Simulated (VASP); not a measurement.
Wanted: an ASE script for a VASP 6.6.1 run.

```
Task                   : single point
Functional             : PBEsol
Potentials or basis    : VASP PAW PBE potentials, release 54 (Se, K_sv)
Cutoff                 : 520 eV
k mesh                 : 6 × 6 × 6
Occupations            : gaussian, width 0.02 eV
Spin                   : no spin polarisation
Further INCAR settings : ALGO = Normal; EDIFF = 1.00e-06
```

The structure of K2Se lies in K2Se.cif:

```cif
data_K2Se
_cell_length_a 5.42775165
_cell_length_b 5.42775165
_cell_length_c 5.42775165
_cell_angle_alpha 60.00000000
_cell_angle_beta 60.00000000
_cell_angle_gamma 60.00000000
_space_group_name_H-M_alt 'P1'
_space_group_name_Hall 'P 1'
_space_group_IT_number 1
loop_
_space_group_symop_operation_xyz
'x,y,z'
loop_
_atom_site_label
_atom_site_type_symbol
_atom_site_symmetry_multiplicity
_atom_site_Wyckoff_symbol
_atom_site_fract_x
_atom_site_fract_y
_atom_site_fract_z
_atom_site_occupancy
Se1 Se 1 a 0.0000000000 0.0000000000 0.0000000000 1
K1 K 1 a 0.7500000000 0.7500000000 0.7500000000 1
K2 K 1 a 0.2500000000 0.2500000000 0.2500000000 1
```

The input as run:

run.py

```python
from ase.calculators.vasp import Vasp
from ase.dft.bandgap import bandgap
from ase.io import read

atoms = read('K2Se.cif')
calc = Vasp(
    directory='calc',
    xc='pbesol',
    pp='PBE',
    setups='recommended',
    pp_version='54',
    prec='Accurate',
    encut=520,
    ediff=1e-06,
    ismear=0,
    sigma=0.02,
    lreal=False,
    lasph=True,
    nelm=100,
    algo='Normal',
    isif=2,
    lwave=False,
    lcharg=False,
    kpts=[6, 6, 6],
    gamma=True,
)
atoms.calc = calc

print('energy (eV):', atoms.get_potential_energy())
print('free energy (eV):', atoms.get_potential_energy(force_consistent=True))
print('forces (eV/A):')
print(atoms.get_forces())
print('stress (eV/A^3, Voigt):', atoms.get_stress())
print('Fermi level (eV):', calc.get_fermi_level())
gap, top, bottom = bandgap(calc)
print('band gap (eV):', gap, 'from (spin, k, band)', top, 'to', bottom)
```

Potentials or basis: VASP PAW PBE potentials, release 54 (Se, K_sv).

Run with:

```sh
$ python run.py
```

Results of the run:

* Pressure: -0.4 GPa
* Band gap on the k mesh: 2.06 eV, indirect (least direct gap 2.19 eV)

Caveat: the PAW data sets were made with another functional, which shifts forces and pressure a little.

It took 49 s on 1 thread of AMD EPYC 7R43 64-Core Processor (Zen 3) (shared host), peak memory 0.21 GiB.
